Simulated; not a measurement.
The system is NbRu.

```
Ru Nb
1.0
     3.00000    0.00000    0.00000
     0.00000    3.00000    0.00000
     0.00000    0.00000    3.38000
Ru Nb
1 1
Direct
  0.50000 0.50000 0.50000
  0.00000 0.00000 0.00000
```

Base run:

- Program: an electronic-structure code
- Functional: PBEsol
- Potentials or basis: all-electron LAPW, scalar-relativistic
- Cutoff: 256 eV
- Density cutoff: 1024 eV
- Basis error allowed: 0.001 eV/atom
- k mesh: 9 × 9 × 8
- Occupations: fermi-dirac, width 0.05 eV
- Spin: no spin polarisation

Its results: pressure 4.6 GPa.

After a change of settings the same cell gave: pressure -0.4 GPa. Which change was it?
A. potentials or basis from all-electron LAPW, scalar-relativistic to all-electron LAPW, non-relativistic
B. potentials or basis from all-electron LAPW, scalar-relativistic to all-electron PAW datasets made for the crystal
C. functional from PBEsol to LDA
D. functional from PBEsol to r2SCAN

C.

LDA binds more tightly than PBEsol, so the same cell stands under less pressure.

Not every run made on this cell is shown here.

Cost: 6 timed runs behind this (inputs of 2 atoms) took 18 to 64 s of wall time each (median 28 s), on one thread of various AMD EPYC, Arm Neoverse and Intel Xeon processors. The hosts were shared, and the program was a development build.
